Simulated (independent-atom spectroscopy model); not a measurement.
Model calculation of the refractive index n = 1 − δ + i β from Henke atomic scattering factors, independent atoms; the tables cover 30 eV to 30 keV.

The intended calculation: RbYbO₂, density 7.47 g/cm³, photon energy 5414.7 eV.

Problem. This was typed. What does the program do?

```yaml
formula: Rb2YbO
density: 7.47   # g/cm3
photon_energy: 5414.7   # eV
```

Solution. It runs and returns δ = 4.351e-05, β = 4.465e-06. The atom counts were typed in reverse order, Rb₂YbO for RbYbO₂. The sound input gives δ = 4.335e-05 and β = 4.394e-06.
